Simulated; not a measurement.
Runs of the program on CaCl2 (Hydrophilite). It takes space group Pnnm (No. 58, orthorhombic). Conventional cell: a = 6.240 Å, b = 6.430 Å, c = 4.200 Å, α = 90.00°, β = 90.00°, γ = 90.00°. Ca (site symmetry 2/m) is surrounded by 6 Cl at 2.70 to 2.77 Å. Cl (site symmetry m) has 3 Ca at 2.70 to 2.77 Å as nearest neighbours.

| task | level | cell | cutoff (eV) | points for each segment of the path | gap on the mesh (eV) | pressure (GPa) | relaxed volume (Å³/atom) | largest force (eV/Å) |
| --- | --- | --- | --- | --- | --- | --- | --- | --- |
| band structure | PBE | as given | 420 | 14 | 5.40 | 0.8 | - | 0.17 |
| relaxation of cell and atoms | PBEsol | relaxed | 420 | - | 5.36 | 0.0 | 27.35 | - |
| band structure | r2SCAN | as given | 500 | 14 | 5.97 | 0.0 | - | 0.17 |
| band structure | LDA | as given | 420 | 14 | 5.11 | (d) | - | (b) |
| band structure | PBEsol | as given | 420 | 14 | 5.29 | (c) | - | 0.20 |
| relaxation of cell and atoms | LDA | relaxed | 420 | - | 5.17 | 0.0 | (a) | - |

Alike in all rows: potentials or basis built-in PAW; no spin polarisation; k mesh 5 × 4 × 6; smearing fermi-dirac 0.05 eV.

Estimate the missing entries.

(a) 25.60; (b) 0.22; (c) -0.9; (d) -2.7.

Caveats: the PAW data sets come from PBE, with cores solved anew for the run's functional, which leaves a small shift of forces and pressure (some runs); odd divisions of the mesh miss points on the zone boundary, where band edges often lie, so the gap on the mesh can be too wide (some runs); the plane-wave basis is chosen anew once the cell has moved, so the energies of steps on either side of that aren't comparable (some runs).

A k mesh can miss the band edges.

Wall times with 6 atoms in the input: PBEsol band structure, 47 s; PBE band structure, 53 s; LDA band structure, 69 s; PBEsol cell relaxation, 1.8 min; r2SCAN band structure, 2.3 min; LDA cell relaxation, 2.6 min. They ran on 2 threads of Intel Xeon at 2.5 GHz (Skylake/Cascade Lake). Launch command: `dft run input.yaml --threads 2 --pin off --max-ram 5632MiB --backend cpu --events-out ev --progress --plain --runs-dir out`. Each time covers all that its run computed. The hosts were shared with other jobs. The program was a development build.
